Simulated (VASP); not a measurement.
The system is MgAl2C2.

```
CELL_PARAMETERS angstrom
3.37700 0.00000 0.00000
-1.68850 2.92457 0.00000
0.00000 0.00000 5.81700
ATOMIC_POSITIONS crystal
Al 0.66667 0.33333 0.62270
Al 0.33333 0.66667 0.37730
Mg 0.00000 0.00000 0.00000
C 0.66667 0.33333 0.26540
C 0.33333 0.66667 0.73460
```

```yaml
Program: VASP 6.6.1
Task: relaxation of cell and atoms
Functional: PBEsol
Potentials_or_basis: VASP PAW PBE potentials, release 64 (Al, Mg, C)
Cutoff: 600 eV
k_mesh: 7 × 7 × 4
Occupations: fermi-dirac, width 0.05 eV
Spin: no spin polarisation
```

At the start: pressure 0.5 GPa; volume 11.49 Å³/atom.

Problem. Where does the relaxation end?

Solution. Over 9 steps the energy falls by 97.8 meV/atom and the volume is 11.39 Å³/atom (-0.9 %); space group P-3m1 (No. 164, to 0.05 Å).

Step by step:
```csv
step,energy change (eV),largest force (eV/Å),pressure (GPa),volume (Å³)
1,0.0000,3.0576,0.50,57.45
2,-0.4804,0.1279,-1.72,57.75
3,-0.4807,0.1519,-1.73,57.76
4,-0.4864,0.1687,0.96,56.72
5,-0.4869,0.1649,0.34,56.94
6,-0.4888,0.0513,0.08,56.95
7,-0.4891,0.0202,-0.04,56.96
8,-0.4892,0.0039,-0.03,56.93
9,-0.4892,0.0017,-0.03,56.93
```

Final structure:
```yaml
crystal:
  lattice:
    - [3.37559, 0.00000, 0.00000]
    - [-1.68779, 2.92334, 0.00000]
    - [0.00000, 0.00000, 5.76895]
  atoms:
    - { symbol: Al, position: [0.66667, 0.33333, 0.65009] }
    - { symbol: Al, position: [0.33333, 0.66667, 0.34991] }
    - { symbol: Mg, position: [0.00000, 0.00000, 0.00000] }
    - { symbol: C, position: [0.66667, 0.33333, 0.26917] }
    - { symbol: C, position: [0.33333, 0.66667, 0.73083] }
```

Caveat: the PAW data sets were made with another functional, which shifts forces and pressure a little.

Time and hardware: the PBEsol cell relaxation behind this (5 atoms in its input) took 1.9 min (wall time) on one MPI rank of Intel Xeon Platinum 8375C (Ice Lake). Launch command: `mpirun -np 1 vasp_std > vasp.out`. The host was shared, so the time is rough.
